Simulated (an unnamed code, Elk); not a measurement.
## Density of states of Sb

Space group Pm-3m (No. 221). a = 3.083 Å, b = 3.083 Å, c = 3.083 Å, α = 90.00°, β = 90.00°, γ = 90.00°
| atom | site | symmetry | x | y | z |
| --- | --- | --- | --- | --- | --- |
| Sb | 1a | m-3m | 0.0000 | 0.0000 | 0.0000 |

The runs use the primitive cell with vectors (3.083, 0.000, 0.000), (0.000, 3.083, 0.000), (0.000, 0.000, 3.083) Å, to which the k mesh refers.

Symmetry: Pm-3m, No. 221, cubic system. Conventional cell: a = 3.083 Å, b = 3.083 Å, c = 3.083 Å, α = 90.00°, β = 90.00°, γ = 90.00°. Sb (site symmetry m-3m) is surrounded by 6 Sb at 3.08 Å.

The cell is the one relaxed in the Materials Project (mp-133), not relaxed further here; entries there can be hypothetical.

No spin–orbit coupling, which matters for the heavy atoms here.

Computed with Elk 11.2.3 with local patches, DFT, PBE, all-electron APW+lo, Dirac cores, scalar-relativistic bands.

Numerical set-up: a Γ-centred 9×9×9 k mesh, Fermi–Dirac smearing of 0.0816 eV, R·Kmax = 8 on the mean sphere radius, lmax = 10, no spin polarisation; the unnamed code's LAPW agrees with Elk's plain run of this crystal in finding no gap (where the two part, Elk's levels and gaps are left out).

(1) Which of the resolved shells contributes most within 0.3 eV of the Fermi level?

(2) Tabulate the density of states.

Results:

(1) Sb p, with 47 % of all states there; Sb s follows with 8 %.

(2) States per eV and cell, averaged over 0.6 eV, from -9.6 to 5.9 eV, with energies (bin centres) from the Fermi level; empty bins are left out. The partial columns, the largest 5 alone, are parts inside the muffin-tin spheres by angular momentum, or the part between the spheres (interstitial), summed over atoms of an element.
| E (eV) | total | interstitial | Sb p | Sb s | Sb d | Sb f |
| --- | --- | --- | --- | --- | --- | --- |
| -9.4 | 0.50 | 0.15 | 0.02 | 0.32 | 0.00 | 0.00 |
| -8.8 | 0.43 | 0.12 | 0.02 | 0.28 | 0.00 | 0.00 |
| -8.2 | 0.37 | 0.10 | 0.02 | 0.25 | 0.00 | 0.00 |
| -7.6 | 0.27 | 0.07 | 0.02 | 0.19 | 0.00 | 0.00 |
| -7.1 | 0.15 | 0.03 | 0.01 | 0.10 | 0.00 | 0.00 |
| -6.5 | 0.09 | 0.02 | 0.01 | 0.06 | 0.00 | 0.00 |
| -5.9 | 0.05 | 0.01 | 0.01 | 0.03 | 0.00 | 0.00 |
| -5.3 | 0.17 | 0.09 | 0.07 | 0.02 | 0.00 | 0.00 |
| -4.8 | 0.31 | 0.17 | 0.13 | 0.01 | 0.00 | 0.00 |
| -4.2 | 0.48 | 0.25 | 0.22 | 0.01 | 0.01 | 0.00 |
| -3.6 | 0.75 | 0.37 | 0.35 | 0.02 | 0.01 | 0.00 |
| -3.0 | 0.72 | 0.34 | 0.35 | 0.02 | 0.01 | 0.00 |
| -2.4 | 0.71 | 0.32 | 0.34 | 0.02 | 0.02 | 0.00 |
| -1.9 | 0.68 | 0.30 | 0.33 | 0.03 | 0.02 | 0.00 |
| -1.3 | 0.58 | 0.25 | 0.28 | 0.03 | 0.02 | 0.00 |
| -0.7 | 0.52 | 0.22 | 0.24 | 0.03 | 0.02 | 0.00 |
| -0.1 | 0.54 | 0.22 | 0.25 | 0.04 | 0.02 | 0.00 |
| 0.5 | 0.45 | 0.18 | 0.21 | 0.04 | 0.02 | 0.00 |
| 1.0 | 0.48 | 0.19 | 0.23 | 0.04 | 0.02 | 0.00 |
| 1.6 | 0.53 | 0.20 | 0.25 | 0.04 | 0.02 | 0.00 |
| 2.2 | 0.56 | 0.22 | 0.26 | 0.04 | 0.03 | 0.00 |
| 2.8 | 0.72 | 0.33 | 0.30 | 0.04 | 0.05 | 0.01 |
| 3.3 | 0.76 | 0.35 | 0.32 | 0.03 | 0.05 | 0.01 |
| 3.9 | 0.82 | 0.40 | 0.33 | 0.02 | 0.06 | 0.01 |
| 4.5 | 0.80 | 0.40 | 0.31 | 0.01 | 0.06 | 0.01 |
| 5.1 | 0.64 | 0.30 | 0.27 | 0.01 | 0.05 | 0.01 |
| 5.7 | 0.55 | 0.30 | 0.17 | 0.01 | 0.06 | 0.01 |

Wall-clock times: unnamed code, 4.8 s on one thread of Intel Xeon 6975P-C (Granite Rapids). Each time covers all that its run computed. The hosts were shared, so the times are rough. The unnamed code was a development build.
